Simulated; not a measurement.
**Does relaxation matter for the field gradients of LiZnPO₄?**

Start: a refined structure from the COD.

Space group R3:H (No. 146); a = 13.6280, c = 9.0960 Å, γ = 120.00°.

```csv
site,Wyckoff,site symmetry,x,y,z
Li1,9b,1,0.0151,0.2060,0.4143
Li4,9b,1,0.3126,0.4535,0.5763
Zn7,9b,1,0.7866,0.8064,0.7501
Zn10,9b,1,0.2084,0.1938,0.2478
P13,9b,1,0.9866,0.7897,0.5822
P16,9b,1,0.8643,0.3204,0.4177
O19,9b,1,0.9217,0.7919,0.7195
O22,9b,1,0.0717,0.2029,0.2241
O25,9b,1,0.9803,0.3266,0.4177
O28,9b,1,0.9973,0.6823,0.5849
O31,9b,1,0.2240,0.4469,0.7492
O34,9b,1,0.4605,0.2038,0.2795
O37,9b,1,0.9258,0.7945,0.4432
O40,9b,1,0.7854,0.8926,0.5831
```

One atom of each set is listed; the run and its k-mesh use a cell of 42 atoms with edges of 8.43, 8.43, 8.43 Å.

Method: Kohn–Sham DFT, PBE, plane waves and PAW, scalar-relativistic, 420 eV cutoff, Γ-centred 4×4×4 k-points, Fermi–Dirac smearing 0.02 eV.

The largest force at the start is 0.97 eV/Å. Relaxing the ions at fixed cell moves them by 0.040 Å at most (atom 6, Li) and 0.026 Å rms.

```
site  moved (Å)                             first shell before                              first shell after  V_zz before (10²¹ V/m²)  η before
 Li4      0.040                             4 O at 1.91–1.99 Å                             4 O at 1.90–1.96 Å                     0.11      0.53
 Zn7      0.009                             4 O at 1.93–1.97 Å                             4 O at 1.94–1.97 Å                     2.80      0.94
Zn10      0.015                             4 O at 1.93–1.96 Å                             4 O at 1.94–1.96 Å                    -1.96      0.36
 P13      0.006                             4 O at 1.53–1.54 Å                                  4 O at 1.55 Å                     0.45      0.42
 P16      0.007                             4 O at 1.53–1.55 Å                             4 O at 1.55–1.56 Å                    -0.72      0.93
 O19      0.037  1 P at 1.54 Å, 1 Li at 1.91 Å, 1 Zn at 1.97 Å  1 P at 1.55 Å, 1 Li at 1.93 Å, 1 Zn at 1.97 Å                    10.02      0.41
 O31      0.031  1 P at 1.55 Å, 1 Zn at 1.94 Å, 1 Li at 1.96 Å  1 P at 1.56 Å, 1 Li at 1.90 Å, 1 Zn at 1.94 Å                     9.67      0.54
 O34      0.028  1 P at 1.55 Å, 1 Zn at 1.97 Å, 1 Li at 1.99 Å  1 P at 1.56 Å, 1 Li at 1.96 Å, 1 Zn at 1.97 Å                     9.26      0.63
 O37      0.024  1 P at 1.53 Å, 1 Li at 1.92 Å, 1 Zn at 1.96 Å  1 P at 1.55 Å, 1 Li at 1.89 Å, 1 Zn at 1.95 Å                     9.09      0.59
 O40      0.037  1 P at 1.54 Å, 1 Zn at 1.93 Å, 1 Li at 1.95 Å  1 P at 1.55 Å, 1 Li at 1.91 Å, 1 Zn at 1.94 Å                     9.43      0.61
```

Question: What are V_zz and η after the relaxation?

Answer: 

```json
{"site": "Li4", "V_zz after": "0.092", "η after": "0.78", "change of V_zz": "-0.01"}
{"site": "Zn7", "V_zz after": "2.85", "η after": "0.80", "change of V_zz": "+0.05"}
{"site": "Zn10", "V_zz after": "-1.79", "η after": "0.69", "change of V_zz": "+0.17"}
{"site": "P13", "V_zz after": "-0.49", "η after": "0.59", "change of V_zz": "–"}
{"site": "P16", "V_zz after": "-0.70", "η after": "0.68", "change of V_zz": "+0.02"}
{"site": "O19", "V_zz after": "10.33", "η after": "0.43", "change of V_zz": "+0.31"}
{"site": "O31", "V_zz after": "9.74", "η after": "0.54", "change of V_zz": "+0.07"}
{"site": "O34", "V_zz after": "9.42", "η after": "0.65", "change of V_zz": "+0.16"}
{"site": "O37", "V_zz after": "9.61", "η after": "0.58", "change of V_zz": "+0.52"}
{"site": "O40", "V_zz after": "9.57", "η after": "0.63", "change of V_zz": "+0.14"}
```

The largest change of V_zz along a kept axis is on O37, from 9.09 to 9.61. In per cent, |V_zz| changes by -9 to +2 on Zn, -2 on P, +1 to +6 on O (all sites that start above 0.5). Where |V_zz| stays above 0.1 and the axes keep their order, η moves most on Zn10, from 0.36 to 0.69. On P13, Li1 (not all in the table) the largest principal value lies along another axis in the second run, so the two V_zz can't be compared directly. The table leaves out 4 of the 14 sites, with |V_zz| up to 10.03; their tensors move by 0.35 at most along any direction. The statements above cover all sites.

With these PAW files V_zz is typically within 2 to 3 % of all-electron values, but misses above 10 % occur on Li.
Before: At this cell the PBE pressure is 6 GPa, so with PBE the cell would grow if it were relaxed.

Of two timed runs behind this (inputs of 42 atoms), the shorter needed 48 s of wall time and the longer 2.5 min, on 4 threads of AMD EPYC 7B13 (Zen 3). Launch command: `dft run input.yaml --threads 4 --pin off --max-ram 8192MiB --backend cpu --events-out ev --progress --plain --runs-dir out`. The hosts were shared with other jobs. The program was a development build.
